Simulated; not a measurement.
**PtS2 under changes of volume**

One of the cells (18.261 Å³/atom); the others are scaled copies at fixed shape and fractional positions:

```
Pt S
1.0
     3.54320    0.00000    0.00000
    -1.77160    3.06850    0.00000
     0.00000    0.00000    5.03880
Pt S
1 2
Direct
  0.00000 0.00000 0.00000
  0.66667 0.33333 0.77300
  0.33333 0.66667 0.22700
```

| Item | Value |
| --- | --- |
| Program | unnamed code |
| Functional | r2SCAN |
| Potentials or basis | all-electron LAPW, scalar-relativistic |
| Cutoff | 274 eV (chosen from the basis error) |
| Basis error allowed | 0.002 eV/atom |
| k mesh | 9 × 9 × 5 |
| Occupations | fermi-dirac, width 0.05 eV |
| Spin | no spin polarisation |

```tsv
volume (Å³/atom)	energy over the lowest point (meV/atom)	pressure (GPa)	gap on the mesh (eV)	largest force (eV/Å)
17.165	135.42	22.0	1.27	2.286
17.531	90.78	17.3	1.25	1.900
17.896	?	?	?	?
18.261	30.83	9.3	1.20	1.217
18.626	13.52	5.9	1.17	0.915
18.992	3.50	2.9	1.15	0.636
19.357	0.00	0.2	1.12	0.379
```

Question: What does the run at 17.896 Å³/atom give?

Answer: Energy over the lowest point 56.27 meV/atom; pressure 13.1 GPa; gap on the mesh 1.22 eV; largest force 1.544 eV/Å.

Worked out: A Birch-Murnaghan fit of order 3 (a polynomial in V^(-2/3)) to the other rows has its minimum at 19.38 Å³/atom, just outside them, with B0 = V·E''(V) = 136 GPa and B' = 4.6 at fixed shape and positions, which overstates the stiffness. It gives 56.29 meV/atom at 17.896 Å³/atom, against the run's 56.27, and -dE/dV = 13.1 GPa, against 13.1. A straight line through the other rows of the gap, of slope -1.25 eV per unit of ln V, gives 1.22 eV, against the run's 1.22.

Energies are extrapolated to zero smearing.

Caveats: spin-orbit coupling is left out, which moves the levels of the heavy elements; an odd mesh through Γ misses points on the zone boundary, where band edges often lie; forces of over 1 eV/Å show positions far from the minimum, so gaps and moduli don't describe the material at rest (some runs).

Run times: 7 timed runs behind this (r2SCAN single point; inputs of 3 atoms) took 16 to 19 s of wall time each (median 17 s), on 2 threads of Arm Neoverse V2. Launch command: `dft run input.yaml --threads 2 --pin off --max-ram 6144MiB --backend cpu --events-out ev --progress --plain --runs-dir out`. The hosts were shared with other jobs. The program was a development build.
